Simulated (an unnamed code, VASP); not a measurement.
## One calculation of Na2S, two programs

```xyz
3
Lattice="0.0000 3.2508 3.2508 3.2508 0.0000 3.2508 3.2508 3.2508 0.0000" Properties=species:S:1:pos:R:3 pbc="T T T"
Na    1.6254    1.6254    1.6254
Na    4.8762    4.8762    4.8762
S     0.0000    0.0000    0.0000
```

Alike in both runs: functional PBEsol; k mesh 8 × 8 × 8; occupations gaussian, width 0.02 eV; no spin polarisation.

The unnamed code relaxed the structure, and its values are those at the end. VASP's run is a single point on that final structure, the one shown.

```csv
,VASP,unnamed code
version,VASP 6.6.1,unnamed code
potentials or method,"VASP PAW PBE potentials, release 64 (Na_pv, S)","scalar-relativistic, plane waves, PAW"
plane-wave cutoff (eV),520,420
valence electrons in the cell,20,24
```

```tsv
	VASP	unnamed code	unnamed code less VASP
gap on the k mesh at the Fermi level (eV)	2.42	2.43	+0.004
least direct gap on the mesh (eV)	2.42	2.43	+0.004
pressure (GPa)	0.1	0.0	-0.06
```

With one functional, cell and mesh, what is left measures potentials, basis and numerics. The two sets of potentials don't hold the same shells in valence.

Caveats: the PAW data sets were made with another functional, which shifts forces and pressure a little (VASP). A k mesh can miss the band edges. As with any semilocal functional, this PBEsol gap is likely too small.
